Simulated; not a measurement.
# SnS2: the band gap up the ladder of functionals

The task here is to estimate one member of a computed series from the others.

Code: an electronic-structure code. PAW datasets, plane waves. (Simulation; spin polarisation is off.)

## The system as given

The cell was relaxed beforehand with r2SCAN+rVV10.

Space group P6_3mc (No. 186), hexagonal; conventional cell a = 3.661 Å, c = 11.940 Å, 23.10 Å³ an atom. Sn has 6 S at 2.57 Å; S has 3 Sn at 2.57 Å.

As a file:

```
Sn S
1.0
     3.66087    0.00000    0.00000
    -1.83043    3.17041    0.00000
     0.00000    0.00000   11.93995
Sn S
2 4
Direct
  0.33333 0.66667 0.62504
  0.66667 0.33333 0.12504
  0.66667 0.33333 0.74761
  0.33333 0.66667 0.24761
  0.00000 0.00000 0.00236
  0.00000 0.00000 0.50236
```

Set-up of the first run:

Input file input.yaml:

```yaml
crystal:
  lattice:
    - [3.6608685911, 0.0, 0.0]
    - [-1.8304342955, 3.1704051998, 0.0]
    - [0.0, 0.0, 11.9399498698]
  atoms:
    - { symbol: Sn, position: [0.3333333333, 0.6666666667, 0.6250356554] }
    - { symbol: Sn, position: [0.6666666667, 0.3333333333, 0.1250356554] }
    - { symbol: S, position: [0.6666666667, 0.3333333333, 0.7476054865] }
    - { symbol: S, position: [0.3333333333, 0.6666666667, 0.2476054865] }
    - { symbol: S, position: [0.0, 0.0, 0.0023608579] }
    - { symbol: S, position: [0.0, 0.0, 0.5023608579] }
kpoints:
  mp_grid: { grid: [12, 12, 2] }
  band_path:
    path:
      - [[0.0, 0.0, 0.0], [0.5, 3.05828955888e-17, 6.65917613579e-18], [0.3333333333333, 0.3333333333333, 4.492010632357e-18], [0.0, 0.0, 0.0], [2.603687216893e-35, -1.755346576844e-35, 0.5], [0.5, 3.042812608761e-17, 0.5], [0.3333333333333, 0.3333333333333, 0.5], [2.603687216893e-35, -1.755346576844e-35, 0.5]]
      - [[0.5, 3.042812608761e-17, 0.5], [0.5, 3.05828955888e-17, 6.65917613579e-18]]
      - [[0.3333333333333, 0.3333333333333, 0.5], [0.3333333333333, 0.3333333333333, 4.492010632357e-18]]
    npoints: 10
hamiltonian:
  xc: pbe
scf:
  occupations: { method: fermi_dirac, width: 0.02 }
  n_extra_bands: 5
output:
  forces: true
  stress: true
  eigenvalues: true
```

Launch:

```sh
> dft run input.yaml --threads 4 --pin off --max-ram 5529MiB --backend cpu --events-out ev --progress --plain --runs-dir out
```

Steps of the session up to this table: Band structure with PBE; Single point with r2SCAN; Single point with HSE06; Single point with PBE+SOC; Single point with PBE0; LDA; DDH-PBE0; Single point with r2SCAN0.

One of the session's tables, all rows but one given; the rest of the session is left out.

```
   level  gap (eV)
     PBE      1.28
  r2SCAN      1.59
   HSE06      2.15
 PBE+SOC      1.29
    PBE0      2.85
     LDA         ?
DDH-PBE0      2.12
 r2SCAN0      3.03
```

Estimate the missing values for LDA.

The run gave: gap (eV): 1.08. In the column «gap (eV)» it is the lowest.

Meshes: PBE 12×12×2, r2SCAN 12×12×2, HSE06 6×6×2, PBE+SOC 12×12×2, PBE0 6×6×2, LDA 12×12×2, DDH-PBE0 6×6×2, r2SCAN0 6×6×2

What this shows: LDA gives the least gap, 1.08 eV, and r2SCAN0 the largest, 3.03 eV. PBE reaches 60 % of the HSE06 value, and r2SCAN 74 %. PBE0 lies 0.70 eV above HSE06, which differs from it by screening the long-range exchange.

Caveats from the session: Warnings in the runs' records: stress exchange threshold loose, stress scf threshold loose.

Timing: 8 timed runs behind this (inputs of 6 atoms) took 4 s to 2.1 min of wall time each (median 57 s), on 4 threads of Arm Neoverse V2. Of these: LDA single point, 4 s; r2SCAN single point, 7.4 s; PBE band structure, 7.4 s; HSE06 single point, 86 s; PBE0 single point, 88 s; r2SCAN0 single point, 1.9 min. Each time covers all that its run computed. The hosts were shared, and the program was a development build.
